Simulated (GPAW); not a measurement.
# ZnS (F-43m) in GPAW: settings compared

The runs below take ZnS through single point, relaxation of cell and atoms, with PBE0, PBEsol.

All numbers are computed with GPAW 26.7.0; they aren't measurements. Logs are shortened: lines on timing, memory, paths and dates and some standing lists are left out, and cuts for length are marked. The log counts tension as positive stress, the text compression.

**Measured values to compare with.**

“Electronic, vibrational, and thermodynamic properties of ZnS (zincblende and rocksalt structure)”, 2009, arxiv:0911.5022 quotes, for a bulk crystal of ZnS at 19 K: band gap 3.85 eV (direct).

The results are compared with them further down.

## 1. The crystal as given

It takes space group F-43m (No. 216, cubic). Conventional cell: a = 5.404 Å, b = 5.404 Å, c = 5.404 Å, α = 90.00°, β = 90.00°, γ = 90.00°. Zn (site symmetry -43m) has 4 S at 2.34 Å as nearest neighbours. S (site symmetry -43m) has 4 Zn at 2.34 Å as nearest neighbours.

## 2. Single point, PBE0

File run.py:

```python
from ase import Atoms
from ase.dft.bandgap import bandgap
from ase.io import write
from ase.parallel import parprint
from gpaw import GPAW, PW

atoms = Atoms(['Zn', 'S'],
              cell=[[0.0, 2.702, 2.702],
                    [2.702, 0.0, 2.702],
                    [2.702, 2.702, 0.0]],
              scaled_positions=[[0.75, 0.75, 0.75],
                                [0.0, 0.0, 0.0]],
              pbc=True)

calc = GPAW(mode=PW(450),
            xc='PBE0',
            kpts={'size': (6, 6, 6), 'gamma': True},
            occupations={'name': 'fermi-dirac', 'width': 0.05},
            nbands=14,
            convergence={'density': 1e-05, 'energy': 1e-05},
            maxiter=60,
            txt='gpaw.txt')
atoms.calc = calc
energy = atoms.get_potential_energy()
forces = atoms.get_forces()
calc.write('gs.gpw')
write('result.traj', atoms)
parprint(f'Energy: {energy:.6f} eV')
parprint('Forces (eV/A):')
parprint(forces.round(4))
parprint('Fermi level:', round(calc.get_fermi_level(), 4), 'eV')
parprint(f'Gap: {bandgap(calc)[0]:.4f} eV, direct: {bandgap(calc, direct=True)[0]:.4f} eV')
```

Potentials or basis: GPAW PAW data sets (gpaw-data 1.2.1), pw.

Launch:

```bash
$ OMP_NUM_THREADS=1 mpirun -n 8 gpaw python run.py
```

gpaw.txt:

```text
__  _  _
 | _ |_)|_||  |
 |__||  | ||/\| - 26.7.0

Input parameters:
  mode=PW(ecut=450.00000000000006),
  convergence={'density': 1e-05, 'energy': 1e-05},
  kpts=MonkhorstPack(size=(6, 6, 6), gamma=True),
  maxiter=60,
  nbands=14,
  occupations=Occupations(name='fermi-dirac', width=0.05),
  xc=XC(name='PBE0')

Diagonalizing LCAO Hamiltonian
Converting LCAO to pw mode

                    Zn

       S

Atoms  # Å, Bohr magnetons
|   | symbol |        x |        y |        z |    initial magnetic moments |
|---|--------|----------|----------|----------|-----------------------------|
| 0 |     Zn | 4.053000 | 4.053000 | 4.053000 | ( 0.0000,  0.0000,  0.0000) |
| 1 |      S | 0.000000 | 0.000000 | 0.000000 | ( 0.0000,  0.0000,  0.0000) |

Unit cell  # Å
| periodic |        x |        y |        z |  lengths |    angles |
|----------|----------|----------|----------|----------|-----------|
|      yes | 0.000000 | 2.702000 | 2.702000 | 3.821205 | 60.000000 |
|      yes | 2.702000 | 0.000000 | 2.702000 | 3.821205 | 60.000000 |
|      yes | 2.702000 | 2.702000 | 0.000000 | 3.821205 | 60.000000 |

Number of symmetries: 24
Symmetry operations  # r_c * U_cc + t_c -> r_c
|    | kind |            matrix            |
|----|------|------------------------------|
|  0 |  E   |  1, 0, 0,  0, 1, 0,  0, 0, 1 |
|  1 |  σ   |  1, 0, 0,  0, 0, 1,  0, 1, 0 |
|  2 |  σ   |  1, 0,-1,  0, 1,-1,  0, 0,-1 |
|  3 |  C3  |  1, 0,-1,  0, 0,-1,  0, 1,-1 |
|  4 |  C3  |  1,-1, 0,  0,-1, 1,  0,-1, 0 |
|  5 |  σ   |  1,-1, 0,  0,-1, 0,  0,-1, 1 |
|  6 |  σ   |  0, 1, 0,  1, 0, 0,  0, 0, 1 |
|  7 |  C3  |  0, 1, 0,  0, 0, 1,  1, 0, 0 |
|  8 |  C2  |  0, 1,-1,  1, 0,-1,  0, 0,-1 |
|  9 |  S4  |  0, 1,-1,  0, 0,-1,  1, 0,-1 |
| 10 |  C3  |  0, 0, 1,  1, 0, 0,  0, 1, 0 |
| 11 |  σ   |  0, 0, 1,  0, 1, 0,  1, 0, 0 |
| 12 |  S4  |  0, 0,-1,  1, 0,-1,  0, 1,-1 |
| 13 |  C3  |  0, 0,-1,  0, 1,-1,  1, 0,-1 |
| 14 |  S4  |  0,-1, 1,  1,-1, 0,  0,-1, 0 |
| 15 |  C2  |  0,-1, 1,  0,-1, 0,  1,-1, 0 |
| 16 |  C3  |  0,-1, 0,  1,-1, 0,  0,-1, 1 |
| 17 |  S4  |  0,-1, 0,  0,-1, 1,  1,-1, 0 |
| 18 |  S4  | -1, 1, 0, -1, 0, 1, -1, 0, 0 |
| 19 |  C3  | -1, 1, 0, -1, 0, 0, -1, 0, 1 |
| 20 |  C3  | -1, 0, 1, -1, 1, 0, -1, 0, 0 |
| 21 |  S4  | -1, 0, 1, -1, 0, 0, -1, 1, 0 |
| 22 |  σ   | -1, 0, 0, -1, 1, 0, -1, 0, 1 |
| 23 |  C2  | -1, 0, 0, -1, 0, 1, -1, 1, 0 |

BZ-sampling:
  Number of BZ points: 216
  Number of IBZ points: 16

  Monkhorst-Pack size: [6, 6, 6]
  Monkhorst-Pack shift: [0.08333333333333333, 0.08333333333333333, 0.08333333333333333]

K-points  # in reciprocal-cell coordinates
|     |                                coordinates |     weight |
|-----|--------------------------------------------|------------|
|   0 | (  0.00000000,   0.00000000,   0.00000000) | 0.00462963 |
|   1 | (  0.16666667,   0.16666667,   0.00000000) | 0.02777778 |
|   2 | (  0.16666667,   0.16666667,   0.16666667) | 0.03703704 |
|   3 | (  0.33333333,   0.16666667,   0.16666667) | 0.05555556 |
|   4 | (  0.33333333,   0.33333333,  -0.33333333) | 0.05555556 |
|   5 | (  0.33333333,   0.33333333,   0.00000000) | 0.02777778 |
|   6 | (  0.33333333,   0.33333333,   0.16666667) | 0.11111111 |
|   7 | (  0.33333333,   0.33333333,   0.33333333) | 0.03703704 |
|   8 | (  0.50000000,   0.33333333,  -0.33333333) | 0.11111111 |
|   9 | (  0.50000000,   0.33333333,  -0.16666667) | 0.05555556 |
| ... |                                            |            |
|  15 | (  0.50000000,   0.50000000,   0.50000000) | 0.01851852 |

Plane wave coefficients: 869
Cutoff: 450.00000000000006 eV

Spin-components: 1 (collinear spins)
Bands:           14
Projectors:      11
Spin-degeneracy: 2
Datatype:        complex128

Parallelization:
  kpt:    8
  domain: 1
  band:   1

Density:
  Valence electrons: 18.0
  Components: 1
  Grid points: [20 20 20]
  Charge: 0.0  # |e|

Potential:
  Grid points: [20 20 20]

species:
  Zn:
    name:    Zinc
    Z:       30.0
    valence: 12
    core:    18
    charge:  0.0  # [|e|]
    compensation charges:
      type: gauss
      rc: 0.37  # [Å]
      lmax: 2
    cutoffs:
      filter: 2.14  # [Å]
      core: 2.28  # [Å]
    projectors
    | kind |    occ | energy [eV] | rcut [Å] |
    |------|--------|-------------|----------|
    |   4s |  2.000 |      -5.977 |    1.286 |
    |   4p |  0.000 |      -1.117 |    1.270 |
    |   3d | 10.000 |     -10.142 |    1.180 |
    |    s |        |      21.234 |    1.286 |
    |    p |        |      26.095 |    1.270 |
    |    d |        |      17.070 |    1.180 |

    Using partial waves for Zn as LCAO basis

  S:
    name:    Sulfur
    Z:       16.0
    valence: 6
    core:    10
    charge:  0.0  # [|e|]
    compensation charges:
      type: gauss
      rc: 0.24  # [Å]
      lmax: 2
    cutoffs:
      filter: 1.77  # [Å]
      core: 1.66  # [Å]
    projectors
    | kind |    occ | energy [eV] | rcut [Å] |
    |------|--------|-------------|----------|
    |   3s |  2.000 |     -17.254 |    0.974 |
    |   3p |  4.000 |      -7.008 |    0.979 |
    |    s |        |       9.957 |    0.974 |
    |    p |        |      20.203 |    0.979 |
    |    d |        |       0.000 |    0.900 |

    Using partial waves for S as LCAO basis

Reference energy: -59718.946550  # eV

eigensolver:
  PPCG
  Converge bands: occupied
  niter=2

density mixing:
  MSR1-Mixer
  Pratt-step length: 0.05
  Maximum mixing coefficient: 0.75
  Old densities: 10
  SVD Regularization: 0.005
  Good broyden scale: 1.0
  Trust region scale: 1.0
  Backstep threshold: 4.0
  History deletion threshold: 6.0
  Fourier metric: weight=20.0, sigma=0.015

occupation numbers:
  Fermi-Dirac:
    width: 0.0500  # eV

poisson solver:
  ecut: 3600.0000000000005  # eV

xc functional:
  name: HYB_GGA_XC_PBEH with 2 nearest neighbor stencil

convergence criteria:
- Maximum integral of absolute [dens]ity change: 1e-05 electrons / valence electron
- Maximum [total energy] change in last 3 cyles: 1e-05 eV / valence electron
- Maximum integral of absolute [eigenst]ate change: 4e-08 eV^2 / valence electron
maximum number of iterations: 60

IBZ(<points: 16, symmetries: 24>)
Occupied bands: 9
SCF iterations
|iter     | |      energy | eigst |  dens |
|---------|-|-------------|-------|-------|
|iter:   1| | -660.327149 | +0.23 |       |
|iter:   2| |   -7.714587 | -0.14 | -0.85 |
|iter:   3| |   -7.985100 | -1.18 | -1.12 |
|iter:   4| |   -7.840008 | -1.85 | -1.25 |
|iter:   5| |   -7.819320 | -1.84 | -1.42 |
|iter:   6| |   -7.817524 | -3.18 | -1.64 |
|iter:   7| |   -7.815291 | -2.65 | -1.91 |
|iter:   8| |   -7.814616 | -4.04 | -2.59 |
|iter:   9| |   -7.813942 | -3.71 | -2.70 |
|iter:  10| |   -7.813761 | -4.81 | -2.63 |
|iter:  11| |   -7.813636 | -5.55 | -2.79 |
|iter:  12| |   -7.813308 | -4.07 | -2.96 |
|iter:  13| |   -7.813346 | -5.29 | -3.61 |
|iter:  14| |   -7.813343c| -6.72 | -3.75 |
|iter:  15| |   -7.813343c| -7.46c| -4.33 |
|iter:  16| |   -7.813343c| -8.44c| -4.88 |
|iter:  17| |   -7.813343c| -9.62c| -5.83c|

Converged in 17 steps
Energy contributions relative to reference atoms: (reference = -59718.946550)

Energy contributions:
  Kinetic:          23.668610
  Coulomb:         -20.210806
  Zero:             -0.074312
  External:          0.000000
  Xc:              637.875083
  Entropy:          -0.000000
  Spinorbit:         0.000000
  Hybrid_Xc_Cc:      -542.002377
  Hybrid_Xc_Vc:       -46.421143
  Hybrid_Xc_Vv:       -60.648398
  ----------------------------
  Free energy:      -7.813343
  Extrapolated:     -7.813343

dipole moment: (-14.573639, -14.573639, -14.573639)  # |e|*Ang

Fermi level: 3.667
Eigenvalues  # (at kpt = [0.000, 0.000, 0.000])
| band index |      eig [eV] | occ [0-2] |
|------------|---------------|-----------|
|          0 |       -11.724 |     2.000 |
|          1 |        -5.240 |     2.000 |
|          2 |        -5.240 |     2.000 |
|          3 |        -5.240 |     2.000 |
|          4 |        -4.801 |     2.000 |
|          5 |        -4.801 |     2.000 |
|          6 |         2.657 |     2.000 |
|          7 |         2.657 |     2.000 |
|          8 |         2.657 |     2.000 |
|          9 |         6.643 |     0.000 |
|         10 |        11.060 |     0.000 |
|         11 |        11.060 |     0.000 |
|         12 |        11.060 |     0.000 |
|         13 |        16.767 |     0.000 |

Gap: 3.986 eV
Transition (v -> c):
  (s=0, k=0, n=8, [0.00, 0.00, 0.00]) -> (s=0, k=0, n=9, [0.00, 0.00, 0.00])
No difference between direct/indirect transitions

Forces  # eV/Ang
|       x |       y |        z |
|---------|---------|----------|
| 0.00000 | 0.00000 | -0.00000 |  # Zn   0
| 0.00000 | 0.00000 | -0.00000 |  # S    1

# Writing to gs.gpw (mode='')
```

Wall time 8.6 min (8 MPI ranks of AMD EPYC 9R45 (Zen 5), shared host); peak memory 0.23 GiB.

What came out:

```yaml
Free_energy: -7.8133 eV
Band_gap_on_the_k_mesh: 3.99 eV, direct
```

Levels at points of the mesh, in eV from the valence-band top:
| k point | band 5 | band 6 | band 7 | band 8 | band 9 | band 10 |
| --- | --- | --- | --- | --- | --- | --- |
| (0.00, 0.00, 0.00) | -7.46 | -7.46 | 0.00 | 0.00 | 0.00 | 3.99 |
| (0.50, 0.50, 0.00) | -7.39 | -7.18 | -5.04 | -2.38 | -2.38 | 5.07 |
| (0.50, 0.50, 0.50) | -7.43 | -7.22 | -5.66 | -0.93 | -0.93 | 5.25 |

Caveat: the PAW data sets were made with another functional, which shifts forces and pressure a little.

## 3. Relaxation of cell and atoms, PBEsol

File run.py:

```python
from ase import Atoms
from ase.filters import FrechetCellFilter
from ase.io import write
from ase.optimize import BFGS
from gpaw import GPAW, PW, setup_paths

setup_paths.insert(0, '.')

atoms = Atoms(['Zn', 'S'],
              cell=[[0.0, 2.702, 2.702],
                    [2.702, 0.0, 2.702],
                    [2.702, 2.702, 0.0]],
              scaled_positions=[[0.75, 0.75, 0.75],
                                [0.0, 0.0, 0.0]],
              pbc=True)

calc = GPAW(mode=PW(600),
            xc='PBEsol',
            kpts={'size': (9, 9, 9), 'gamma': True},
            occupations={'name': 'fermi-dirac', 'width': 0.05},
            nbands=18,
            convergence={'density': 1e-05, 'forces': 0.0001},
            maxiter=150,
            txt='gpaw.txt')
atoms.calc = calc
opt = BFGS(FrechetCellFilter(atoms), trajectory='relax.traj', logfile='-')
done = opt.run(fmax=0.02, steps=60)
calc.write('gs.gpw')
write('result.traj', atoms)
print('Converged:', done)
print('Cell:', atoms.cell.cellpar().round(4))
print('Volume:', round(atoms.get_volume(), 4))
print(atoms.get_scaled_positions().round(5))
```

Potentials or basis: PAW data sets generated in the run's folder for this functional, pw.

Launch:

```bash
$ gpaw-setup -f PBEsol S Zn
$ OMP_NUM_THREADS=1 python run.py
```

Wall time 48 s (1 thread of Arm Neoverse V2, shared host); peak memory 0.19 GiB.

It converged, with:

* Free energy: -7.6616 eV
* Relaxed volume: 19.19 Å³/atom
* Relaxed cell: a = 3.787 Å, b = 3.787 Å, c = 3.787 Å, α = 60.00°, β = 60.00°, γ = 60.00°
* Space group after relaxing (to 0.05 Å): F-43m (No. 216)
* Energy gained by relaxing: 3.1 meV/atom
* Ionic steps: 3
* Pressure after relaxing: 0.1 GPa
* Band gap on the k mesh: 2.09 eV, direct

The path:
```tsv
step	energy change (eV)	largest force (eV/Å)	pressure (GPa)	volume (Å³)
1	0.0000	0.0000	-1.99	39.45
2	-0.0022	0.0000	-1.62	39.25
3	-0.0062	0.0000	0.06	38.39
```

Final structure:
```
Zn S
1.0
     0.00000    2.67748    2.67748
     2.67748    0.00000    2.67748
     2.67748    2.67748    0.00000
Zn S
1 1
Cartesian
  4.0162 4.0162 4.0162
  0.0000 0.0000 0.0000
```

Levels at points of the mesh, in eV from the valence-band top:
```tsv
k point	band 6	band 7	band 8	band 9	band 10	band 11	band 12	band 13
(0.00, 0.00, 0.00)	-5.94	0.00	0.00	0.00	2.09	6.25	6.25	6.25
```

Caveat: the real-space grid changes only in steps as the cell moves.

## 4. Relaxation of cell and atoms, PBEsol, target pressure 2 GPa, at which the enthalpy is minimised

run.py, as its differences from that of step 3:

```diff
@@ -4,2 +4,3 @@
 from ase.optimize import BFGS
+from ase.units import GPa
 from gpaw import GPAW, PW, setup_paths
@@ -25,3 +26,3 @@
 atoms.calc = calc
-opt = BFGS(FrechetCellFilter(atoms), trajectory='relax.traj', logfile='-')
+opt = BFGS(FrechetCellFilter(atoms, scalar_pressure=2 * GPa), trajectory='relax.traj', logfile='-')
 done = opt.run(fmax=0.02, steps=60)
```

Potentials or basis: PAW data sets generated in the run's folder for this functional, pw.

Launch:

```bash
$ gpaw-setup -f PBEsol S Zn
$ OMP_NUM_THREADS=1 python run.py
```

gpaw.txt:

```text
__  _  _
 | _ |_)|_||  |
 |__||  | ||/\| - 26.7.0

Input parameters:
  mode=PW(ecut=600.0),
  convergence={'density': 1e-05, 'forces': 0.0001},
  kpts=MonkhorstPack(size=(9, 9, 9), gamma=True),
  maxiter=150,
  nbands=18,
  occupations=Occupations(name='fermi-dirac', width=0.05),
  xc=XC(name='PBEsol')

Diagonalizing LCAO Hamiltonian
Converting LCAO to pw mode

                    Zn

       S

Atoms  # Å, Bohr magnetons
|   | symbol |        x |        y |        z |    initial magnetic moments |
|---|--------|----------|----------|----------|-----------------------------|
| 0 |     Zn | 4.053000 | 4.053000 | 4.053000 | ( 0.0000,  0.0000,  0.0000) |
| 1 |      S | 0.000000 | 0.000000 | 0.000000 | ( 0.0000,  0.0000,  0.0000) |

[... 755 lines left out ...]
| 0 |     Zn | 3.985397 |  3.985397 | 3.985397 | ( 0.0000,  0.0000,  0.0000) |
| 1 |      S | 0.000000 | -0.000000 | 0.000000 | ( 0.0000,  0.0000,  0.0000) |

Unit cell  # Å
| periodic |        x |        y |        z |  lengths |    angles |
|----------|----------|----------|----------|----------|-----------|
|      yes | 0.000000 | 2.656931 | 2.656931 | 3.757469 | 60.000000 |
|      yes | 2.656931 | 0.000000 | 2.656931 | 3.757469 | 60.000000 |
|      yes | 2.656931 | 2.656931 | 0.000000 | 3.757469 | 60.000000 |

Number of symmetries: 24
Symmetry operations  # r_c * U_cc + t_c -> r_c
|    | kind |            matrix            |
|----|------|------------------------------|
|  0 |  E   |  1, 0, 0,  0, 1, 0,  0, 0, 1 |
|  1 |  σ   |  1, 0, 0,  0, 0, 1,  0, 1, 0 |
|  2 |  σ   |  1, 0,-1,  0, 1,-1,  0, 0,-1 |
|  3 |  C3  |  1, 0,-1,  0, 0,-1,  0, 1,-1 |
|  4 |  C3  |  1,-1, 0,  0,-1, 1,  0,-1, 0 |
|  5 |  σ   |  1,-1, 0,  0,-1, 0,  0,-1, 1 |
|  6 |  σ   |  0, 1, 0,  1, 0, 0,  0, 0, 1 |
|  7 |  C3  |  0, 1, 0,  0, 0, 1,  1, 0, 0 |
|  8 |  C2  |  0, 1,-1,  1, 0,-1,  0, 0,-1 |
[... 201 lines left out ...]
Gap: 2.186 eV
Transition (v -> c):
  (s=0, k=0, n=8, [0.00, 0.00, 0.00]) -> (s=0, k=0, n=9, [0.00, 0.00, 0.00])
No difference between direct/indirect transitions

Stress tensor  # eV/Ang^3
|         x |         y |         z |
|-----------|-----------|-----------|
| -0.012419 |  0.000000 | -0.000000 |
|  0.000000 | -0.012419 | -0.000000 |
| -0.000000 | -0.000000 | -0.012419 |

Forces  # eV/Ang
|        x |        y |       z |
|----------|----------|---------|
| -0.00000 |  0.00000 | 0.00000 |  # Zn   0
| -0.00000 | -0.00000 | 0.00000 |  # S    1

# Writing to gs.gpw (mode='')
```

stdout:

```text
Step          Energy          fmax
BFGS:    0       -7.162877        0.491214
BFGS:    1       -7.172035        0.393745
BFGS:    2       -7.187391        0.025505
BFGS:    3       -7.187474        0.001207
Converged: True
Cell: [ 3.7575  3.7575  3.7575 60.     60.     60.    ]
Volume: 37.5121
[[0.75 0.75 0.75]
 [0.   0.   0.  ]]
```

Wall time 63 s (1 thread of Arm Neoverse V2, shared host); peak memory 0.21 GiB.

Results:

```
Free energy                                            : -7.6557 eV
Relaxed volume                                         : 18.76 Å³/atom
Relaxed cell                                           : a = 3.757 Å, b = 3.757 Å, c = 3.757 Å, α = 60.00°, β = 60.00°, γ = 60.00°
Space group after relaxing (to 0.05 Å)                 : F-43m (No. 216)
Energy change on relaxing (the enthalpy is what falls) : -0.2 meV/atom
Ionic steps                                            : 4
Pressure after relaxing                                : 2.0 GPa
Band gap on the k mesh                                 : 2.19 eV, direct
```

Step by step:
```
step  energy change (eV)  largest force (eV/Å)  pressure (GPa)  volume (Å³)
   1              0.0000                0.0000           -1.99        39.45
   2             -0.0040                0.0000           -1.23        39.04
   3              0.0009                0.0000            2.22        37.42
   4             -0.0004                0.0000            1.99        37.51
```

Final structure:
```yaml
crystal:
  lattice:
    - [0.00000, 2.65693, 2.65693]
    - [2.65693, 0.00000, 2.65693]
    - [2.65693, 2.65693, 0.00000]
  atoms:
    - { symbol: Zn, position: [0.75000, 0.75000, 0.75000] }
    - { symbol: S, position: [0.00000, 0.00000, 0.00000] }
```

Levels at points of the mesh, in eV from the valence-band top:
| k point | band 7 | band 8 | band 9 | band 10 | band 11 | band 12 |
| --- | --- | --- | --- | --- | --- | --- |
| (0.00, 0.00, 0.00) | 0.00 | 0.00 | 0.00 | 2.19 | 6.23 | 6.23 |

Caveat: the real-space grid changes only in steps as the cell moves.

## 5. Relaxation of cell and atoms, PBEsol, target pressure 5 GPa, at which the enthalpy is minimised

run.py, as its differences from that of step 4:

```diff
@@ -26,3 +26,3 @@
 atoms.calc = calc
-opt = BFGS(FrechetCellFilter(atoms, scalar_pressure=2 * GPa), trajectory='relax.traj', logfile='-')
+opt = BFGS(FrechetCellFilter(atoms, scalar_pressure=5 * GPa), trajectory='relax.traj', logfile='-')
 done = opt.run(fmax=0.02, steps=60)
```

Launch:

```bash
$ gpaw-setup -f PBEsol S Zn
$ OMP_NUM_THREADS=1 python run.py
```

Wall time 68 s (1 thread of Arm Neoverse V2, shared host); peak memory 0.2 GiB.

It converged, with:

```
Free energy                                            : -7.6304 eV
Relaxed volume                                         : 18.17 Å³/atom
Relaxed cell                                           : a = 3.718 Å, b = 3.718 Å, c = 3.718 Å, α = 60.00°, β = 60.00°, γ = 60.00°
Space group after relaxing (to 0.05 Å)                 : F-43m (No. 216)
Energy change on relaxing (the enthalpy is what falls) : +12.5 meV/atom
Ionic steps                                            : 4
Pressure after relaxing                                : 5.0 GPa
Band gap on the k mesh                                 : 2.32 eV, direct
```

Step by step:
| step | energy change (eV) | largest force (eV/Å) | pressure (GPa) | volume (Å³) |
| --- | --- | --- | --- | --- |
| 1 | 0.0000 | 0.0000 | -1.99 | 39.45 |
| 2 | -0.0057 | 0.0000 | -0.64 | 38.73 |
| 3 | 0.0330 | 0.0000 | 5.63 | 36.11 |
| 4 | 0.0250 | 0.0000 | 4.96 | 36.35 |

Final structure:
```xyz
2
Lattice="0.0000 2.6292 2.6292 2.6292 0.0000 2.6292 2.6292 2.6292 0.0000" Properties=species:S:1:pos:R:3 pbc="T T T"
Zn    3.9438    3.9438    3.9438
S     0.0000    0.0000    0.0000
```

Levels at points of the mesh, in eV from the valence-band top:
| k point | band 7 | band 8 | band 9 | band 10 | band 11 | band 12 |
| --- | --- | --- | --- | --- | --- | --- |
| (0.00, 0.00, 0.00) | 0.00 | 0.00 | 0.00 | 2.32 | 6.20 | 6.20 |

Caveat: the real-space grid changes only in steps as the cell moves. PBEsol gaps usually lie below the measured ones, often by a third to a half.

[end of part 1 of 2]
